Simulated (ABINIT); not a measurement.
A run of ABINIT 10.8.3 (patched build) is set up as follows.

The input run.abi:

```
# Datasets
ndtset 2

# Pseudopotentials
pp_dirpath "./"
pseudos "Pb.GGA_PBE-JTH.xml, Zr.GGA_PBE-JTH.xml, O.GGA_PBE-JTH.xml"

# Structure
acell 7.9537306469 7.9537306469 7.9537306469
rprim
     1.0000000000     0.0000000000     0.0000000000
     0.0000000000     1.0000000000     0.0000000000
     0.0000000000     0.0000000000     1.0000000000
ntypat 3
znucl 82 40 8
natom 5
typat 1 2 3 3 3
xred
            1/2            1/2            1/2
            0.0            0.0            0.0
            0.0            1/2            0.0
            0.0            0.0            1/2
            1/2            0.0            0.0

# Plane-wave basis
ecut 19.0
pawecutdg 38.0

# Exchange and correlation
ixc -116133

# SCF cycle
nstep 80

# Output
iomode 3
prteig 0
prtebands 0
prtwf 0

# Dataset 1: electrons
kptopt1 1
ngkpt1 4 4 4
nshiftk1 1
shiftk1 0.0 0.0 0.0
nband1 27
occopt1 3
tsmear1 0.05 eV
tolvrs1 1.0e-10
prtden1 1

# Dataset 2: positron in the electrons' density
positron2 1
ixcpositron2 11
getden2 1
kptopt2 0
nkpt2 1
kpt2 0.0 0.0 0.0
nband2 1
occopt2 2
occ2 1.0
posocc2 1.0
toldfe2 1.0e-7
nline2 10
nnsclo2 2
optforces2 0
optstress2 0
prtden2 0
```

Potentials or basis: JTH PAW PBE v2.0.

Command:

```bash
$ abinit run.abi > log 2>&1
```

(1) What does it give for the positron lifetime, core in the independent-particle model?

(2) What does it give for the positron lifetime?

(3) What does it give for the band gap on the k mesh?

Answers

(1) 155 ps.

(2) 154 ps.

(3) 2.18 eV, indirect (least direct gap 2.33 eV).

Caveat: the PAW basis is incomplete for the positron; spin-orbit coupling is left out, which as a rule narrows the gap of such compounds by several tenths of an eV.

The ABINIT run behind this (5 atoms in its input) took 28 s of wall time on one thread of AMD EPYC 7R32 (Zen 2). The host was shared with other jobs.
